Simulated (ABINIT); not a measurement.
MnPt3, 4 atoms in the cell. The structure is cubic, space group Pm-3m (No. 221). Conventional cell: a = 3.900 Å, b = 3.900 Å, c = 3.900 Å, α = 90.00°, β = 90.00°, γ = 90.00°. Pt (site symmetry 4/mmm) has 8 Pt at 2.76 Å and 4 Mn at 2.76 Å as nearest neighbours. Mn (site symmetry m-3m) has 12 Pt at 2.76 Å as nearest neighbours. 

- Program: ABINIT 10.8.3 (patched build)
- Task: equation of state
- Functional: LDA
- Potentials or basis: JTH PAW LDA v2.0
- Cutoff: 707 eV
- k mesh: 7 × 7 × 7
- Occupations: fermi-dirac, width 0.05 eV
- Spin: collinear spin, ferromagnetic start
- Starting moments: [0.0, 0.0, 0.0, 4.0] μB
- Fine-grid cutoff: 1306.15 eV

Potentials or basis: JTH PAW LDA v2.0.

Run with:

```bash
$ mpirun --bind-to none -np 4 abinit run.abi > log 2>&1
```

Hardware: 4 MPI ranks on AMD EPYC 9R45 96-Core Processor (Zen 5) (shared host).

Question: How long does it take, and how much memory?

Answer: Wall time 3.7 min on 4 MPI ranks on AMD EPYC 9R45 96-Core Processor (Zen 5), on a shared host, peak memory 0.68 GiB a rank. Counts: scf iterations 202, mpi ranks 4, k points 20, bands 28, plane waves 2409.
